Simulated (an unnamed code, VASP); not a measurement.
AgO in VASP and in the unnamed code

INCAR

```
SYSTEM = AgO
ALGO = Fast
EDIFF = 1E-7
ENCUT = 520
GGA = PE
ISIF = 2
ISMEAR = -1
LASPH = .TRUE.
LCHARG = .TRUE.
LELF = .TRUE.
LREAL = .FALSE.
LVHAR = .TRUE.
LWAVE = .FALSE.
NBANDS = 25
NELM = 100
PREC = Accurate
SIGMA = 0.05
```

Contents of KPOINTS:

```
k-points
0
G
  8 8 5
  0 0 0
```

The input POSCAR:

```
AgO
1.0
    2.8950000000     -1.7500000000      0.0000000000
    2.8950000000      1.7500000000      0.0000000000
   -1.6568900000      0.0000000000      5.2549800000
Ag O
2 2
Direct
    0.0000000000      0.5000000000      0.0000000000
    0.5000000000      0.0000000000      0.5000000000
    0.9650000000      0.0350000000      0.2500000000
    0.0350000000      0.9650000000      0.7500000000
```

Input for the unnamed code:

```yaml
crystal:
  lattice:
    - [2.895, -1.75, 0.0]
    - [2.895, 1.75, 0.0]
    - [-1.65689, 0.0, 5.25498]
  atoms:
    - { symbol: Ag, position: [0.0, 0.5, 0.0] }
    - { symbol: Ag, position: [0.5, 0.0, 0.5] }
    - { symbol: O, position: [0.965, 0.035, 0.25] }
    - { symbol: O, position: [0.035, 0.965, 0.75] }
hamiltonian:
  xc: pbe
  pseudopotentials: { kind: paw }
basis:
  ecutwfc: 420
kpoints:
  mp_grid: { grid: [8, 8, 5] }
scf:
  occupations: { method: fermi_dirac, width: 0.05 }
  lower_state_search: "off"
  algorithm: density_mixing
  max_iter: 60
  mixing: { algorithm: anderson, ndim: 1, beta: 0.7, preconditioner: kerker }
output:
  forces: true
  stress: true
```

Alike in both runs: task single point; functional PBE; k mesh 8 × 8 × 5; occupations fermi-dirac, width 0.05 eV; no spin polarisation.

```csv
,VASP,unnamed code
version,VASP 6.6.1,unnamed code
potentials or method,"VASP PAW PBE potentials, release 64 (Ag, O)","PAW, plane waves, scalar-relativistic"
plane-wave cutoff (eV),520,420
valence electrons in the cell,34,50
```

VASP gave:

```
pressure (GPa)                                  : 13.7
largest component of the traceless stress (GPa) : 15.36
rms of the force components (eV/Å)              : 0.768
```

Q: What did the unnamed code give for the same quantities?

A: Pressure (GPa): 13.9; largest component of the traceless stress (GPa): 15.24; rms of the force components (eV/Å): 0.764.

Atom by atom the forces differ by 0.003 eV/Å (rms over components). With one functional, cell and mesh, what is left measures potentials, basis and numerics. The two sets of potentials don't hold the same shells in valence.

Caveats: forces of over 1 eV/Å show positions far from the minimum, so gaps and moduli don't describe the material at rest.
